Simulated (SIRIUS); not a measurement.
# ThS (Fm-3m) in SIRIUS: convergence with smearing width

Aim: find how far smearing width must go before the results for ThS settle, at PBE. This setting moves, with any that are tied to it; all else stays.

All numbers are computed with SIRIUS 7.12.0; they aren't measurements. Logs are shortened: lines on timing, memory, paths and dates and some standing lists are left out, and cuts for length are marked. The log counts tension as positive stress, the text compression.

## 1. The crystal as given

The structure is cubic, space group Fm-3m (No. 225). Conventional cell: a = 5.682 Å, b = 5.682 Å, c = 5.682 Å, α = 90.00°, β = 90.00°, γ = 90.00°. Th (site symmetry m-3m) has 6 S at 2.84 Å as nearest neighbours. S (site symmetry m-3m) is surrounded by 6 Th at 2.84 Å.

## 2. With smearing width 0.3 eV

Input file sirius.json:

```json
{
  "control": {
    "processing_unit": "cpu",
    "verbosity": 2,
    "num_bands_to_print": 22,
    "print_forces": true,
    "print_stress": true
  },
  "parameters": {
    "electronic_structure_method": "pseudopotential",
    "xc_functionals": ["XC_GGA_X_PBE", "XC_GGA_C_PBE"],
    "gk_cutoff": 8.4,
    "pw_cutoff": 16.8,
    "ngridk": [8, 8, 8],
    "shiftk": [0, 0, 0],
    "smearing": "gaussian",
    "smearing_width": 0.0110247967,
    "num_bands": 22,
    "num_mag_dims": 0,
    "num_dft_iter": 100,
    "energy_tol": 1e-08,
    "density_tol": 1e-06
  },
  "iterative_solver": {
    "type": "davidson",
    "min_tolerance": 1e-10
  },
  "mixer": {
    "type": "anderson",
    "beta": 0.7,
    "max_history": 8
  },
  "settings": {
    "tol_ne": 1e-10
  },
  "unit_cell": {
    "lattice_vectors": [
      [0.0, 0.707106781187, 0.707106781187],
      [0.707106781187, 0.0, 0.707106781187],
      [0.707106781187, 0.707106781187, 0.0]
    ],
    "lattice_vectors_scale": 7.5925052098,
    "atom_coordinate_units": "lattice",
    "atom_types": ["Th", "S"],
    "atom_files": {
      "S": "S.json",
      "Th": "Th.json"
    },
    "atoms": {
      "Th": [
        [0.0, 0.0, 0.0]
      ],
      "S": [
        [0.5, 0.5, 0.5]
      ]
    }
  }
}
```

Potentials or basis: PseudoDojo 0.5 PBE standard (scalar relativistic) with in-house norm-conserving actinide files, PBE (scalar relativistic).

Command:

```console
upf_to_json S.upf
upf_to_json Th.upf
OMP_NUM_THREADS=1 sirius.scf --input=sirius.json --output=out.json --task=0
```

Run time: 82 s. Hardware: 1 thread of Intel Xeon Platinum 8488C (Sapphire Rapids), shared host; peak memory 0.34 GiB.

Results (log left out):

| Quantity | Value |
| --- | --- |
| Free energy | -5023.4080 eV |
| Pressure | 2.5 GPa |
| Band gap on the k mesh | none (metal or under the smearing width) |

## 3. With smearing width 0.2 eV

Changes to sirius.json since step 2:

```diff
@@ -16,3 +16,3 @@
     "smearing": "gaussian",
-    "smearing_width": 0.0110247967,
+    "smearing_width": 0.0073498644,
     "num_bands": 22,
@@ -37,7 +37,6 @@
     "lattice_vectors": [
-      [0.0, 0.707106781187, 0.707106781187],
-      [0.707106781187, 0.0, 0.707106781187],
-      [0.707106781187, 0.707106781187, 0.0]
+      [0.0, 5.368711920062, 5.368711920062],
+      [5.368711920062, 0.0, 5.368711920062],
+      [5.368711920062, 5.368711920062, 0.0]
     ],
-    "lattice_vectors_scale": 7.5925052098,
     "atom_coordinate_units": "lattice",
```

Potentials or basis: PseudoDojo 0.5 PBE standard (scalar relativistic) with in-house norm-conserving actinide files, PBE (scalar relativistic).

Command:

```console
upf_to_json S.upf
upf_to_json Th.upf
OMP_NUM_THREADS=1 sirius.scf --input=sirius.json --output=out.json --task=0
```

Run time: 74 s. Hardware: 1 thread of Intel Xeon Platinum 8488C (Sapphire Rapids), shared host; peak memory 0.35 GiB.

Results (log left out):

| Quantity | Value |
| --- | --- |
| Free energy | -5023.3885 eV |
| Pressure | 2.5 GPa |
| Band gap on the k mesh | none (metal or under the smearing width) |

## 4. With smearing width 0.136 eV

Changes to sirius.json since step 3:

```diff
@@ -16,3 +16,3 @@
     "smearing": "gaussian",
-    "smearing_width": 0.0073498644,
+    "smearing_width": 0.0049979078,
     "num_bands": 22,
```

Command:

```console
upf_to_json S.upf
upf_to_json Th.upf
OMP_NUM_THREADS=1 sirius.scf --input=sirius.json --output=out.json --task=0
```

Run time: 96 s. Hardware: 1 thread of Intel Xeon Platinum 8488C (Sapphire Rapids), shared host; peak memory 0.35 GiB.

It converged, with:

```yaml
Free_energy: -5023.3790 eV
Pressure: 2.5 GPa
Band_gap_on_the_k_mesh: none (metal or under the smearing width)
```

## 5. With smearing width 0.1 eV

Changes to sirius.json since step 4:

```diff
@@ -16,3 +16,3 @@
     "smearing": "gaussian",
-    "smearing_width": 0.0049979078,
+    "smearing_width": 0.0036749322,
     "num_bands": 22,
```

Command:

```console
upf_to_json S.upf
upf_to_json Th.upf
OMP_NUM_THREADS=1 sirius.scf --input=sirius.json --output=out.json --task=0
```

Wall time 71 s (1 thread of Intel Xeon Platinum 8488C (Sapphire Rapids), shared host); peak memory 0.34 GiB.

It converged, with:

| Property | Result |
| --- | --- |
| Free energy | -5023.3746 eV |
| Pressure | 2.4 GPa |
| Band gap on the k mesh | none (metal or under the smearing width) |

## 6. With smearing width 0.05 eV

Changes to sirius.json since step 5:

```diff
@@ -16,3 +16,3 @@
     "smearing": "gaussian",
-    "smearing_width": 0.0036749322,
+    "smearing_width": 0.0018374661,
     "num_bands": 22,
```

Potentials or basis: PseudoDojo 0.5 PBE standard (scalar relativistic) with in-house norm-conserving actinide files, PBE (scalar relativistic).

Command:

```console
upf_to_json S.upf
upf_to_json Th.upf
OMP_NUM_THREADS=1 sirius.scf --input=sirius.json --output=out.json --task=0
```

It took 83 s on 1 thread of Intel Xeon Platinum 8488C (Sapphire Rapids), shared host; peak memory 0.35 GiB.

Results (log left out):

```
Free energy            : -5023.3694 eV
Pressure               : 2.4 GPa
Band gap on the k mesh : none (metal or under the smearing width)
```

## 7. With smearing width 0.025 eV

Changes to sirius.json since step 6:

```diff
@@ -16,3 +16,3 @@
     "smearing": "gaussian",
-    "smearing_width": 0.0018374661,
+    "smearing_width": 0.0009187331,
     "num_bands": 22,
```

Command:

```console
upf_to_json S.upf
upf_to_json Th.upf
OMP_NUM_THREADS=1 sirius.scf --input=sirius.json --output=out.json --task=0
```

It took 71 s on 1 thread of Intel Xeon Platinum 8488C (Sapphire Rapids), shared host; peak memory 0.35 GiB.

The run converged. Its results:

- Free energy: -5023.3674 eV
- Pressure: 2.4 GPa
- Band gap on the k mesh: none (metal or under the smearing width)

## 8. With smearing width 0.01 eV

Changes to sirius.json since step 7:

```diff
@@ -16,3 +16,3 @@
     "smearing": "gaussian",
-    "smearing_width": 0.0009187331,
+    "smearing_width": 0.0003674932,
     "num_bands": 22,
```

Potentials or basis: PseudoDojo 0.5 PBE standard (scalar relativistic) with in-house norm-conserving actinide files, PBE (scalar relativistic).

Command:

```console
upf_to_json S.upf
upf_to_json Th.upf
OMP_NUM_THREADS=1 sirius.scf --input=sirius.json --output=out.json --task=0
```

Log:

```text
[... set-up lines left out ...]
[find] | SCF iteration   1 out of 100|
[find] +------------------------------+
[diagonalize] iterative solver tolerance (occupied, empty): 0.005 0.005
[diagonalize] average number of iterations: 1.03448
[... band energies of this cycle ...]
[find] Charges and magnetic moments
[find] --------------------------------------------------------------------------------
[find] total charge          : 28.000000
[find] Energy
[find] --------------------------------------------------------------------------------
[find] valence_eval_sum               :     -22.18671042
[find] <rho|V^{XC}>                   :     -21.98992559
[find] <rho|E^{XC}>                   :     -21.28593189
[find] <mag|B^{XC}>                   :       0.00000000
[find] <rho|V^{H}>                    :      77.81391027
[find] one-electron contribution      :     -78.01069510 (Ha),    -156.02139021 (Ry)
[find] hartree contribution           :      38.90695514
[find] xc contribution                :     -21.28593189
[find] ewald contribution             :    -124.41614487
[find] PAW contribution               :       0.00000000
[find] smearing (-TS)                 :      -0.00000954
[find] SCF correction                 :       0.20339593
[find] Total energy                   :    -184.60242079 (Ha),    -369.20484159 (Ry)
[find] Free energy (E-TS)             :    -184.60243034 (Ha),    -369.20486068 (Ry)
[find] band gap (eV)                  :       0.00000000
[find] Efermi                         :       0.63737884
[find] iteration : 1, RMS (target) : 4.4023e-02 (1.0000e-06) , energy difference (target) : -7.1153e-03 (1.0000e-08)
[find] | SCF iteration   2 out of 100|
[diagonalize] iterative solver tolerance (occupied, empty): 0.0025 0.0025
[diagonalize] average number of iterations: 1
[... levels, occupations and energy terms ...]
[find] Total energy                   :    -184.60486233 (Ha),    -369.20972466 (Ry)
[find] Free energy (E-TS)             :    -184.60487732 (Ha),    -369.20975463 (Ry)
[find] band gap (eV)                  :       0.00000000
[find] Efermi                         :       0.64194680
[find] iteration : 2, RMS (target) : 1.0472e-02 (1.0000e-06) , energy difference (target) : -2.4415e-03 (1.0000e-08)
[find] | SCF iteration   3 out of 100|
[diagonalize] iterative solver tolerance (occupied, empty): 0.00104719 0.00104719
[diagonalize] average number of iterations: 1
[find] Total energy                   :    -184.60516011 (Ha),    -369.21032021 (Ry)
[find] Free energy (E-TS)             :    -184.60516988 (Ha),    -369.21033976 (Ry)
[find] band gap (eV)                  :       0.00000000
[find] Efermi                         :       0.64086750
[find] iteration : 3, RMS (target) : 3.3293e-03 (1.0000e-06) , energy difference (target) : -2.9777e-04 (1.0000e-08)
[find] | SCF iteration   4 out of 100|
[diagonalize] iterative solver tolerance (occupied, empty): 0.000332929 0.000332929
[diagonalize] average number of iterations: 1.31034
[find] Total energy                   :    -184.60522667 (Ha),    -369.21045334 (Ry)
[... 149 lines left out ...]
[diagonalize] iterative solver tolerance (occupied, empty): 3.25674e-10 3.25674e-10
[diagonalize] average number of iterations: 4.75862
[find] Total energy                   :    -184.60531275 (Ha),    -369.21062549 (Ry)
[find] Free energy (E-TS)             :    -184.60532276 (Ha),    -369.21064551 (Ry)
[... 45 lines left out ...]
[find] smearing (-TS)                 :      -0.00001001
[find] SCF correction                 :       0.00001059
[find] Total energy                   :    -184.60531275 (Ha),    -369.21062549 (Ry)
[find] Free energy (E-TS)             :    -184.60532276 (Ha),    -369.21064551 (Ry)
[find] band gap (eV)                  :       0.00000000
[find] Efermi                         :       0.64087268
[find] iteration : 25, RMS (target) : 7.5576e-07 (1.0000e-06) , energy difference (target) : 1.6229e-10 (1.0000e-08)
[find] bands are converged : true
[find] iterative solver converged : true
[find] converged after 26 SCF iterations!
[find] Charges and magnetic moments
[find] --------------------------------------------------------------------------------
[find] total charge          : 28.000000
[find] Energy
[find] --------------------------------------------------------------------------------
[find] valence_eval_sum               :     -22.04862236
[find] <rho|V^{XC}>                   :     -21.98117351
[find] <rho|E^{XC}>                   :     -21.27798448
[find] <mag|B^{XC}>                   :       0.00000000
[find] <rho|V^{H}>                    :      77.68749027
[find] one-electron contribution      :     -77.75493911 (Ha),    -155.50987822 (Ry)
[find] hartree contribution           :      38.84374513
[find] xc contribution                :     -21.27798448
[find] ewald contribution             :    -124.41614487
[find] PAW contribution               :       0.00000000
[find] smearing (-TS)                 :      -0.00001001
[find] SCF correction                 :       0.00001059
[find] Total energy                   :    -184.60531275 (Ha),    -369.21062549 (Ry)
[find] Free energy (E-TS)             :    -184.60532276 (Ha),    -369.21064551 (Ry)
[find] band gap (eV)                  :       0.00000000
[find] Efermi                         :       0.64087268
[ground_state] === stress tensor components [kbar] ===
[ground_state] === stress_kin ===
[ground_state] -41805.057231    0.000000   -0.000000
[ground_state]     0.000000-41805.057231   -0.000000
[ground_state]    -0.000000   -0.000000-41805.057231
[ground_state] === stress_har ===
[ground_state] -12308.840637    0.000000   -0.000000
[ground_state]     0.000000-12308.840637    0.000000
[ground_state]    -0.000000    0.000000-12308.840637
[ground_state] === stress_ewald ===
[ground_state] 39425.099067    0.000000   -0.000000
[ground_state]     0.00000039425.099067   -0.000000
[ground_state]    -0.000000   -0.00000039425.099067
[ground_state] === stress_vloc ===
[ground_state]  3002.569590    0.000000    0.000000
[ground_state]     0.000000 3002.569590   -0.000000
[ground_state]     0.000000   -0.000000 3002.569590
[ground_state] === stress_xc ===
[ground_state]   847.672906    0.000000    0.000000
[ground_state]     0.000000  847.672906    0.000000
[ground_state]     0.000000    0.000000  847.672906
[ground_state] === stress_core ===
[ground_state]  5023.407040    0.000000    0.000000
[ground_state]     0.000000 5023.407040    0.000000
[ground_state]     0.000000    0.000000 5023.407040
[ground_state] === stress_nonloc ===
[ground_state]  5790.528662    0.000000    0.000000
[ground_state]     0.000000 5790.528662   -0.000000
[ground_state]     0.000000   -0.000000 5790.528662
[ground_state] === stress_us_nl ===
[ground_state]  5790.528662    0.000000    0.000000
[ground_state]     0.000000 5790.528662   -0.000000
[ground_state]     0.000000   -0.000000 5790.528662
[ground_state] === stress_total ===
[ground_state]   -24.620603    0.000000   -0.000000
[ground_state]     0.000000  -24.620603   -0.000000
[ground_state]    -0.000000   -0.000000  -24.620603
[ground_state] ==== total Forces in Ha/bohr =====
[ground_state] atom:    0, force:       0.0000000      0.0000000      0.0000000
[ground_state] atom:    1, force:       0.0000000      0.0000000      0.0000000
[ground_state] ==== ultrasoft contribution from Qij =====
[ground_state] atom:    0, force:       0.0000000      0.0000000      0.0000000
[ground_state] atom:    1, force:       0.0000000      0.0000000      0.0000000
[ground_state] ==== non-local contribution from Beta-projector =====
[ground_state] atom:    0, force:       0.0000000      0.0000000      0.0000000
[ground_state] atom:    1, force:       0.0000000      0.0000000      0.0000000
[ground_state] ==== contribution from local potential =====
[ground_state] atom:    0, force:       0.0000000      0.0000000      0.0000000
[ground_state] atom:    1, force:       0.0000000      0.0000000      0.0000000
[ground_state] ==== contribution from core density =====
[ground_state] atom:    0, force:       0.0000000      0.0000000      0.0000000
[ground_state] atom:    1, force:       0.0000000      0.0000000      0.0000000
[ground_state] ==== Ewald forces from ions =====
[ground_state] atom:    0, force:       0.0000000      0.0000000      0.0000000
[ground_state] atom:    1, force:       0.0000000      0.0000000      0.0000000
[~DFT_ground_state] local op. applied: 34666
[~DFT_ground_state] evp. work count: 6517.77
[~DFT_ground_state] number of iterative solver steps: 1925
```

Wall time 71 s (1 thread of Intel Xeon Platinum 8488C (Sapphire Rapids), shared host); peak memory 0.35 GiB.

What came out:

```
Free energy            : -5023.3667 eV
Pressure               : 2.5 GPa
Band gap on the k mesh : none (metal or under the smearing width)
```

## 9. Result

```tsv
smearing width	energy less the tightest run, at zero smearing (meV/atom)	pressure (GPa)	SCF cycles	CPU time (s)	peak memory (GiB)
0.3 eV	-3.90	2.53	27	80	0.34
0.2 eV	-2.66	2.48	25	73	0.35
0.136 eV	-1.75	2.45	31	94	0.35
0.1 eV	-1.10	2.44	24	70	0.34
0.05 eV	-0.24	2.44	26	81	0.35
0.025 eV	-0.02	2.45	25	69	0.35
0.01 eV	0.00	2.46	26	70	0.35
```

Against the tightest run, the energy stays within 1 meV/atom from 0.05 eV on; the pressure stays within 0.1 GPa from 0.3 eV on. Narrower smearing needs a denser k mesh, so at a fixed mesh the narrowest width isn't the most accurate. The tightest run that finished is the yardstick and may itself not be fully converged.

Caveats: spin-orbit coupling is left out, which moves the levels of the heavy elements.
